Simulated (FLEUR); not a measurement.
A run of FLEUR MaX-R8.1 (later development tree) is set up as follows.

Contents of inp.xml:

```xml
<?xml version="1.0" encoding="UTF-8" standalone="no"?>
<fleurInput fleurInputVersion="0.39">
   <comment>
      SnP                                                                                                 
   </comment>
   <calculationSetup>
      <cutoffs Kmax="4.01" Gmax="12.4" GmaxXC="12.4" numbands="0"/>
      <scfLoop itmax="60" minDistance="0.00001" maxIterBroyd="15" imix="Anderson" alpha="0.05" precondParam="0.0" spinf="2.0" sdNocoIR="T"/>
      <coreElectrons ctail="T" frcor="F" kcrel="0" coretail_lmax="0"/>
      <xcFunctional name="vwn" relativisticCorrections="F"/>
      <magnetism jspins="1"/>
      <soc l_soc="F" theta="0.0" phi="0.0" spav="F"/>
      <expertModes spex="0" secvar="F"/>
      <geometryOptimization l_f="T" forcealpha="1.0" forcemix="BFGS" epsdisp="0.0005" epsforce="0.0005"/>
      <ldaU l_linMix="F" mixParam="0.05" spinf="1.0"/>
   </calculationSetup>
   <cell>
      <bzIntegration valenceElectrons="33.0" mode="hist" fermiSmearingEnergy="0.00367493">
         <kPointListSelection listName="default-1"/>
         <!-- k-points included here -->
         <xi:include xmlns:xi="http://www.w3.org/2001/XInclude" href="kpts.xml"> </xi:include>
      </bzIntegration>
      <!-- symmetry operations included here -->
      <xi:include xmlns:xi="http://www.w3.org/2001/XInclude" href="sym.xml"> </xi:include>
      <bulkLattice scale="1.0">
         <bravaisMatrix>
            <row-1>   -3.6289209769575992     3.6289209769575992     5.7353964704556120</row-1>
            <row-2>    3.6289209769575992    -3.6289209769575992     5.7353964704556120</row-2>
            <row-3>    3.6289209769575992     3.6289209769575992    -5.7353964704556120</row-3>
         </bravaisMatrix>
      </bulkLattice>
   </cell>
   <atomSpecies>
      <species name="Tin (Sn)" element="Sn" atomicNumber="50">
         <mtSphere radius="2.49" gridPoints="823" logIncrement="0.016"/>
         <atomicCutoffs lmax="10" lnonsphr="8"/>
         <electronConfig flipSpins="F">
            <coreConfig>(1s1/2) (2s1/2) (2p1/2) (2p3/2) (3s1/2) (3p1/2) (3p3/2) (3d3/2) (3d5/2)</coreConfig>
            <valenceConfig>(4s1/2) (4p1/2) (4p3/2) (5s1/2) (4d3/2) (4d5/2) (5p1/2) (5p3/2)</valenceConfig>
            <stateOccupation state="(5p1/2)" spinUp="0.333333" spinDown="0.333333"/>
            <stateOccupation state="(5p3/2)" spinUp="0.666667" spinDown="0.666667"/>
         </electronConfig>
         <energyParameters s="5" p="5" d="4" f="4"/>
         <lo type="SCLO" l="0" n="4" eDeriv="0"/>
         <lo type="SCLO" l="1" n="4" eDeriv="0"/>
         <lo type="SCLO" l="1" n="4" eDeriv="1"/>
         <lo type="SCLO" l="2" n="4" eDeriv="2"/>
         <lo type="SCLO" l="3" n="4" eDeriv="2"/>
      </species>
      <species name="Phosphorous (P)" element="P" atomicNumber="15">
         <mtSphere radius="2.07" gridPoints="685" logIncrement="0.017"/>
         <atomicCutoffs lmax="8" lnonsphr="6"/>
         <electronConfig flipSpins="F">
            <coreConfig>(1s1/2) (2s1/2)</coreConfig>
            <valenceConfig>(2p1/2) (2p3/2) (3s1/2) (3p1/2) (3p3/2)</valenceConfig>
            <stateOccupation state="(3p1/2)" spinUp="0.500000" spinDown="0.500000"/>
            <stateOccupation state="(3p3/2)" spinUp="1.000000" spinDown="1.000000"/>
         </electronConfig>
         <energyParameters s="3" p="3" d="3" f="4"/>
         <lo type="SCLO" l="1" n="2" eDeriv="0"/>
         <lo type="SCLO" l="0" n="3" eDeriv="2"/>
         <lo type="SCLO" l="2" n="3" eDeriv="2"/>
         <lo type="SCLO" l="3" n="4" eDeriv="2"/>
      </species>
   </atomSpecies>
   <atomGroups>
      <atomGroup species="Tin (Sn)">
         <relPos label="                   1">.0006089000 .0006089000 .0000000000</relPos>
         <force calculate="T" relaxXYZ="TTT"/>
      </atomGroup>
      <atomGroup species="Phosphorous (P)">
         <relPos label="                   2">-.4286079000 -.4286079000 .0000000000</relPos>
         <force calculate="T" relaxXYZ="TTT"/>
      </atomGroup>
   </atomGroups>
   <output dos="F" band="F" slice="F">
      <checks vchk="F" cdinf="F"/>
      <bandDOS minEnergy="-.5*Htr" maxEnergy="0.5*Htr" sigma="0.015" storeEVData="T"/>
      <vacuumDOS vacdos="F" integ="F" star="F" nstars="0" locx1="0.0" locy1="0.0" locx2="0.0" locy2="0.0" nstm="0" tworkf="0.0"/>
      <unfoldingBand unfoldBand="F" supercellX="1" supercellY="1" supercellZ="1"/>
      <plotting iplot="0" polar="F">
         <plot TwoD="T" vec1="  1.0  0.0  0.0" vec2="  0.0  1.0  0.0" vec3="  0.0  0.0  1.0" zero="  0.0  0.0  0.0" file="plot"/>
      </plotting>
      <chargeDensitySlicing numkpt="0" minEigenval="0.0" maxEigenval="0.0" nnne="0" pallst="F"/>
      <specialOutput eonly="F"/>
      <moessbauerParams electricFieldGradient="T" isomerShift="T" coreHyperfine="T" valenceHyperfine="T"/>
      <magneticCircularDichroism mcd="F" energyLo="-10.0" energyUp="0.0"/>
   </output>
  <!-- We include the file relax.xml here to enable relaxations (see documentation) -->
  <xi:include xmlns:xi="http://www.w3.org/2001/XInclude" href="relax.xml"> <xi:fallback/> </xi:include>
</fleurInput>
```

The input crystal.txt:

```
SnP
&input cartesian=F /
-1.9203422812  1.9203422812  3.0350411077
1.9203422812  -1.9203422812  3.0350411077
1.9203422812  1.9203422812  -3.0350411077
1.8897261246
1.0 1.0 1.0

2
50 0.0006089000  0.0006089000  0.0000000000
15 0.5713921000  0.5713921000  0.0000000000

&kpt div1=6 div2=6 div3=6 gamma=T /
```

Potentials or basis: all-electron, FLAPW.

Launch:

```console
$ inpgen -f crystal.txt -profile fastHighL
$ # inp.xml edited to the form shown
$ fleur_MPI   # started 3 times, once a step
```

Problem. Estimate the energy gained by relaxing.

Solution. 0.1 meV/atom.

Problem. Estimate the band gap on the k mesh.

Solution. None (metal or under the smearing width).

The path:
```csv
step,energy change (eV),largest force (eV/Å)
1,0.0000,0.0515
2,-0.0001,0.0457
3,-0.0003,0.0013
```

Caveat: the k mesh is coarse (spacing up to 0.39 Å⁻¹), so the values aren't converged.

The LDA relaxation behind this (2 atoms in its input) took 2.6 min (wall time) on one thread of Intel Xeon Platinum 8375C (Ice Lake). The command was `inpgen -f crystal.txt -profile fastHighL; fleur_MPI (run 3 times, once a step)`. The host was shared, so the time is rough.
